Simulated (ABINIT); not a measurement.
A run of ABINIT 10.8.3 (patched build):

Contents of run.abi:

```
# Datasets
ndtset 3

# Pseudopotentials
pp_dirpath "./"
pseudos "Si.upf, C.upf"

# Structure
acell 5.8233258895 5.8233258895 5.8233258895
rprim
     0.0000000000     0.7071067812     0.7071067812
     0.7071067812     0.0000000000     0.7071067812
     0.7071067812     0.7071067812     0.0000000000
ntypat 2
znucl 14 6
natom 2
typat 1 2
xred
            0.0            0.0            0.0
            3/4            3/4            3/4

# Plane-wave basis
ecut 37.0

# k points
kptopt 1
ngkpt 6 6 6
nshiftk 1
shiftk 0.11 0.21 0.31
chksymbreak 0
istwfk *1

# Exchange and correlation
ixc 7

# Bands and occupations
occopt 1

# SCF cycle
nstep 80
diemac 6.0

# Output
iomode 3
prteig 0
prtebands 0

# Dataset 1: ground state
nband1 4
tolvrs1 1.0e-12
prtden1 1
prtwf1 0
ngkpt1 6 6 6
nshiftk1 1
shiftk1 0.0 0.0 0.0

# Dataset 2: empty bands at fixed density
iscf2 -2
getden2 1
nband2 14
nbdbuf2 4
tolwfr2 1.0e-12
nstep2 120
prtden2 0

# Dataset 3: Bethe-Salpeter equation, Tamm-Dancoff
optdriver3 99
getwfk3 2
getden3 1
bs_calctype3 1
mbpt_sciss3 0.0 eV
bs_exchange_term3 1
bs_coulomb_term3 20
mdf_epsinf3 7.07
bs_coupling3 0
bs_algorithm3 1
bs_loband3 2
nband3 8
ecutwfn3 25.0
ecuteps3 5.0
bs_freq_mesh3 0.0 10.0 0.05 eV
zcut3 0.2 eV
inclvkb3 2
```

Potentials or basis: PseudoDojo NC SR LDA v0.4.1 standard.

Run with:

```console
$ abinit run.abi > log 2>&1
```

Hardware: 1 thread of Intel(R) Xeon(R) Processor, with other jobs on the host.

Question: How long does it take, and how much memory?

Answer: Run time: 9.3 min on 1 thread of Intel(R) Xeon(R) Processor, on a shared host, peak memory 0.45 GiB. Counts: scf iterations 10, mpi ranks 1, k points 16, bands 4, plane waves 1524.
